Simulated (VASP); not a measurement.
# TaS2 in VASP: a series of runs

One slab, TaS2, is run at these levels: LDA; tasks: relaxation of shape and atoms at fixed volume, single point.

Program: VASP 6.6.1. These are calculated values, not measurements. Logs are shortened: lines on timing, memory, paths and dates and some standing lists are left out, and cuts for length are marked.

### Step 1. The structure

The cell holds a slab with vacuum, 3 atoms: a = 3.314 Å, b = 3.314 Å, c = 21.116 Å, α = 90.00°, β = 90.00°, γ = 120.00°.

### Step 2. Relaxation of shape and atoms at fixed volume, LDA

Input file INCAR:

```
  PREC = Accurate
  ENCUT = 520
  EDIFF = 1E-7
  ISMEAR = 0
  SIGMA = 0.05
  LREAL = False
  LASPH = True
  NELM = 80
  ALGO = Fast
  ISIF = 4
  LWAVE = False
  LCHARG = False
  LDIPOL = True
  IDIPOL = 3
  DIPOL = 0.5 0.5 0.500
  GGA = CA
  IBRION = 2
  NSW = 100
  EDIFFG = -0.003
```

Input file KPOINTS:

```
regular mesh
0
Gamma
  12 12 1
```

Input file POSCAR:

```
TaS2
1.0
    3.3140000000      0.0000000000      0.0000000000
   -1.6570000000      2.8700081900      0.0000000000
    0.0000000000      0.0000000000     21.1161871890
Ta S
1 2
Direct
    0.0000000000      0.0000000000      0.5000000000
    0.3333333330      0.6666666670      0.4262133083
    0.3333333330      0.6666666670      0.5737866917
```

Potentials or basis: VASP PAW LDA potentials, release 64 (Ta_pv, S).

Run with:

```
$ cat potpaw_LDA.64/Ta_pv/POTCAR potpaw_LDA.64/S/POTCAR > POTCAR
$ mpirun -np 1 vasp_std > vasp.out
```

OUTCAR:

```text
PREC = Accurate
   ENCUT = 520
   EDIFF = 1E-7
   ISMEAR = 0
   LREAL = False
   LASPH = True
   NELM = 80
   ISIF = 4
   GGA = CA
   IBRION = 2
   NSW = 100
   EDIFFG = -0.003

 ion  position               nearest neighbor table
   1  0.000  0.000  0.500-   2 2.47   3 2.47   2 2.47   3 2.47   2 2.47   3 2.47
   2  0.333  0.667  0.426-   1 2.47   1 2.47   1 2.47
   3  0.333  0.667  0.574-   1 2.47   1 2.47   1 2.47

  LATTYP: Found a hexagonal cell.
 ALAT       =     3.3140000000
 C/A-ratio  =     6.3718126702

  Lattice vectors:

 A1 = (   3.3140000000,   0.0000000000,   0.0000000000)
 A2 = (  -1.6570000000,   2.8700081900,   0.0000000000)
 A3 = (   0.0000000000,   0.0000000000,  21.1161871890)

Analysis of symmetry for initial positions (statically):
=====================================================================
 Subroutine PRICEL returns:
 Original cell was already a primitive cell.

 Routine SETGRP: Setting up the symmetry group for a
 hexagonal supercell.

 Subroutine GETGRP returns: Found 12 space group operations
 (whereof 12 operations were pure point group operations)
 out of a pool of 24 trial point group operations.

The static configuration has the point symmetry D_3h.

Analysis of symmetry for dynamics (positions and initial velocities):
=====================================================================
 Subroutine PRICEL returns:
 Original cell was already a primitive cell.

 Routine SETGRP: Setting up the symmetry group for a
 hexagonal supercell.

 Subroutine GETGRP returns: Found 12 space group operations
 (whereof 12 operations were pure point group operations)
 out of a pool of 24 trial point group operations.

The dynamic configuration has the point symmetry D_3h.

 Subroutine INISYM returns: Found 12 space group operations
 (whereof 12 operations are pure point group operations),
 and found     1 'primitive' translations

----------------------------------------------------------------------------------------

                                     Primitive cell

  volume of cell :     200.8404

  direct lattice vectors                    reciprocal lattice vectors
     3.314000000  0.000000000  0.000000000     0.301750151  0.174215531  0.000000000
    -1.657000000  2.870008190  0.000000000     0.000000000  0.348431061  0.000000000
     0.000000000  0.000000000 21.116187189     0.000000000  0.000000000  0.047357034

  length of vectors
     3.314000000  3.314000002 21.116187189     0.348431062  0.348431061  0.047357034

  position of ions in fractional coordinates (direct lattice)
     0.000000000  0.000000000  0.500000000
[... 102 lines left out ...]
   IVDW    =     0    specifies the selected vdW correction
   LEPSILON=     F    determine dielectric tensor
   LRPA    =     F    only Hartree local field effects (RPA)
 conjugate gradient relaxation of ions
 non-spin polarized calculation
 RMM-DIIS sequential band-by-band and
 Gauss-broadening in eV      SIGMA  =   0.05
  energy-cutoff  :      520.00
  volume of cell :      200.84
 maximum number of plane-waves:      5436
 NGX is ok and might be reduce to    28
   NGX = 13   NGY = 13   NGZ = 79

 dipolmoment           0.000000      0.000000      0.000000 electrons x Angstroem

--------------------------------------- Ionic step        1  -------------------------------------------

 number of electron      22.9999997 magnetization

 Free energy of the ion-electron system (eV)
  ---------------------------------------------------
  ext. energy  EPLUGINS =         0.00000000
  ---------------------------------------------------
  free energy    TOTEN  =       -25.39707995 eV

  energy without entropy =      -25.39469811  energy(sigma->0) =      -25.39588903

------------------------ aborting loop because EDIFF is reached ----------------------------------------

  FORCE on cell =-STRESS in cart. coord.  units (eV):
  Direction    XX          YY          ZZ          XY          YZ          ZX
  --------------------------------------------------------------------------------------
  -------------------------------------------------------------------------------------
  Total       -1.5159319     -1.5159319     -1.1082000      0.0000000     -0.0000000      0.0000000
  in kB      -12.0931414    -12.0931414     -8.8405153      0.0000000     -0.0000000      0.0000000
  external PRESSURE =     -11.0089327 kB  Pullay stress =       0.0000000 kB
[... 213 lines left out ...]
 number of electron      23.0000001 magnetization

 dipolmoment          -0.000000      0.000000     -0.000000 electrons x Angstroem

 Free energy of the ion-electron system (eV)
  ---------------------------------------------------
  ext. energy  EPLUGINS =         0.00000000
  ---------------------------------------------------
  free energy    TOTEN  =       -25.41698564 eV

  energy without entropy =      -25.41491991  energy(sigma->0) =      -25.41595277

 E-fermi :  -3.0952     XC(G=0):  -3.5094

 val. band max:       -3.0955248042   @ k =   0.2500   0.0000   0.0000
 cond. band min:      -3.0296247900   @ k =   0.3333   0.1667   0.0000
 fundamental gap:      0.0659000143
 Fermi energy:        -3.0951730504

 k-point     1 :       0.0000    0.0000    0.0000
  band No.  band energies     occupation
      1     -37.2824      2.00000
      2     -37.1250      2.00000
      3     -37.1250      2.00000
      4     -17.1815      2.00000
      5     -15.5027      2.00000
      6      -8.7851      2.00000
      7      -5.4917      2.00000
      8      -5.4917      2.00000
      9      -4.6440      2.00000
     10      -4.2830      2.00000
     11      -4.2830      2.00000
     12      -2.1078      0.00000
     13       0.3509      0.00000
     14       0.3530      0.00000
[... 313 lines left out ...]
      4     -14.9912      2.00000
      5     -14.8523      2.00000
      6      -8.2050      2.00000
      7      -7.8374      2.00000
      8      -7.0315      2.00000
      9      -6.5063      2.00000
     10      -5.7894      2.00000
     11      -4.8247      2.00000
     12      -2.3582      0.00000
     13      -0.5670      0.00000
     14       1.2069      0.00000
     15       1.8922      0.00000

------------------------ aborting loop because EDIFF is reached ----------------------------------------

 vacuum level on the upper side and lower side of the slab       (xc-potential included)        -0.097        -0.097

  FORCE on cell =-STRESS in cart. coord.  units (eV):
  Direction    XX          YY          ZZ          XY          YZ          ZX
  --------------------------------------------------------------------------------------
  -------------------------------------------------------------------------------------
  Total       -0.0400495     -0.0400495     -0.0292506      0.0000000      0.0000000      0.0000000
  in kB       -0.3194897     -0.3194897     -0.2333426      0.0000000      0.0000000      0.0000000
  external PRESSURE =      -0.2907740 kB  Pullay stress =       0.0000000 kB
[... 18 lines left out ...]
  FREE ENERGIE OF THE ION-ELECTRON SYSTEM (eV)
  ---------------------------------------------------
  free  energy   TOTEN  =       -25.4169856399 eV

  energy  without entropy=      -25.4149199097  energy(sigma->0) =      -25.41595277

 reached required accuracy - stopping structural energy minimisation

 vacuum level on the upper side and lower side of the slab         3.043         3.043
```

OSZICAR:

```text
N       E                     dE             d eps       ncg     rms          rms(c)
DAV:   1     0.138571212801E+03    0.13857E+03   -0.10619E+04   722   0.115E+03
DAV:   2    -0.119358151060E+02   -0.15051E+03   -0.14917E+03   754   0.227E+02
DAV:   3    -0.267179919997E+02   -0.14782E+02   -0.14660E+02   794   0.725E+01
[... 106 lines left out ...]
RMM:   5    -0.254169847136E+02   -0.55489E-06   -0.59168E-08   324   0.147E-03    0.220E-04
RMM:   6    -0.254169850489E+02   -0.33521E-06   -0.23093E-08   261   0.902E-04    0.119E-04
RMM:   7    -0.254169852782E+02   -0.22935E-06   -0.11938E-08   188   0.637E-04    0.561E-05
RMM:   8    -0.254169856284E+02   -0.35016E-06   -0.27152E-08   195   0.667E-04    0.701E-05
RMM:   9    -0.254169856399E+02   -0.11521E-07   -0.21092E-09   127   0.495E-04
   7 F= -.25416986E+02 E0= -.25415953E+02  d E =-.607488E-05
```

Wall time 11 min (1 thread of Intel Xeon Platinum 8259CL at 2.50GHz (Skylake/Cascade Lake), shared host); peak memory 0.3 GiB.

What came out:

| Item | Value |
| --- | --- |
| Free energy | -25.4170 eV |
| Energy gained by relaxing | 6.6 meV/atom |
| Ionic steps | 7 |
| Band gap on the k mesh | none (metal or under the smearing width) |

Step by step:
```csv
step,energy change (eV),largest force (eV/Å),pressure (GPa)
1,0.0000,0.3486,-1.10
2,-0.0104,0.1283,-0.68
3,-0.0143,0.1129,-0.23
4,-0.0198,0.0132,-0.06
5,-0.0199,0.0066,-0.03
6,-0.0199,0.0035,-0.03
7,-0.0199,0.0015,-0.03
```

Final structure:
```
CELL_PARAMETERS angstrom
3.27627 0.00000 0.00000
-1.63814 2.83733 0.00000
0.00000 0.00000 21.60533
ATOMIC_POSITIONS crystal
Ta 0.00000 0.00000 0.50000
S 0.33333 0.66667 0.42820
S 0.33333 0.66667 0.57180
```

Levels at points of the mesh, in eV from the Fermi level:
| k point | band 9 | band 10 | band 11 | band 12 | band 13 | band 14 |
| --- | --- | --- | --- | --- | --- | --- |
| (0.00, 0.00, 0.00) | -1.55 | -1.19 | -1.19 | 0.99 | 3.45 | 3.45 |
| (0.50, 0.00, 0.00) | -2.90 | -1.52 | -1.08 | -0.24 | 3.85 | 4.23 |

[end of part 1 of 2]
